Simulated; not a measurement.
An input (plane waves, PAW) for Ag₃Sb that has something wrong with it:

```yaml
crystal:
  lattice:
    - [3.2157127034, 0.0, 0.0]
    - [0.0, 4.7977983374, 0.0]
    - [0.0, 0.0, 5.240209901]
  atoms:
    - { symbol: Ag, position: [0.5, 0.0, 0.4991488035], spin: 2.0 }
    - { symbol: Ag, position: [0.0, 0.5, 0.3490438018] }
    - { symbol: Ag, position: [0.5, 0.5, 0.8256322737] }
    - { symbol: Sb, position: [0.0, 0.0, 0.006175121] }
basis:
  ecutwfc: 420
  ecutrho_ratio: 4
kpoints:
  mp_grid: { grid: [12, 8, 6] }
hamiltonian:
  xc: pbe
scf:
  occupations: { method: gaussian, width: 0.05 }
  max_iter: 50
output:
  forces: true
  stress: true
```

Launched as:
```sh
dft run input.yaml --threads 2 --pin off --max-ram 2662MiB --backend cpu --events-out ev --progress --plain --runs-dir out
```

Question: What is wrong with it?

Answer: A moment without spin polarisation. Against the sound input: crystal.atoms[0].spin: 2.0 (the cap on iterations is only a precaution).

What the program printed:

```
Error: inconsistent input (magnetization.spin_polarized): false but per-atom `spin:`, `per_species`, `initial_magnetization`, `magnetic_field`, or `spin_locking` is set
```

The input was refused before any iteration. It ran for 0.03 s on 2 threads of Arm Neoverse V1, with other jobs on the host, peak memory 0.03 GiB. The run before the change (PBE, 420 eV, 12×8×6 mesh) gave:

```tsv
run	P (GPa)	gap on the mesh (eV)	cell moment (μB)	largest force component (eV/Å)
sound	0.0	metal	–	0.001
```

The chain of runs began from a cell as deposited in COD, expanded in volume. The relaxation kept the space group but changed the cell's proportions, one axis by 5 % at equal volume, so the results may not describe the measured structure. The database's entry of this formula in the relaxed cell's space group, Pmm2, has axes of 3.008 × 4.828 × 5.214 Å and 18.93 Å³/atom (1976), the relaxed one 3.216 × 4.798 × 5.240 Å and 20.21.
